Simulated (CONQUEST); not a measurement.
Runs of CONQUEST 1.3 on GaAgS2. It takes space group I-42d (No. 122, tetragonal). Conventional cell: a = 5.754 Å, b = 5.754 Å, c = 10.295 Å, α = 90.00°, β = 90.00°, γ = 90.00°. Around Ag (site symmetry -4) lie 4 S at 2.60 Å. Around Ga (site symmetry -4) lie 4 S at 2.24 Å. Around S (site symmetry 2) lie 2 Ga at 2.24 Å. 

```tsv
task	level	potentials or basis	k mesh	gap on the mesh (eV)	pressure (GPa)	largest force (eV/Å)
single point	PBE	PseudoDojo NC PBE, DZP, grid cutoff 120 Ha	4 × 4 × 3	1.54	5.3	1.18
single point	PBE	PseudoDojo NC PBE, DZ, grid cutoff 120 Ha	4 × 4 × 3	1.36	(c)	1.08
single point	PBE	PseudoDojo NC PBE, SZ, grid cutoff 120 Ha	4 × 4 × 3	(b)	(d)	1.43
single point	PBE	PseudoDojo NC PBE, SZP, grid cutoff 120 Ha	4 × 4 × 3	1.80	7.7	(a)
```

Alike in all rows: no spin polarisation; cell as given; smearing fermi-dirac 0.05 eV.

Question: Estimate the missing entries.

Answer: (a) 1.63; (b) 1.15; (c) 7.5; (d) 14.8.

Caveats: the basis of atomic orbitals isn't converged, which shifts pressures, moduli and gaps; forces of over 1 eV/Å show positions far from the minimum, so gaps and moduli don't describe the material at rest; an odd mesh through Γ misses points on the zone boundary, where band edges often lie (some runs); the atomic basis is small (some runs); the box holds several primitive cells, so bands are folded and the points are those of the box's own zone (some runs).

A k mesh can miss the band edges, and the runs leave out spin-orbit coupling on Ag, Ga.

Run times: 4 timed runs behind this (PBE single point) took 1.8 to 7.4 min of wall time each, on one thread of AMD EPYC (Zen 3). Launch command: `OMP_NUM_THREADS=1 Conquest`. The hosts were shared with other jobs, which can slow a run.
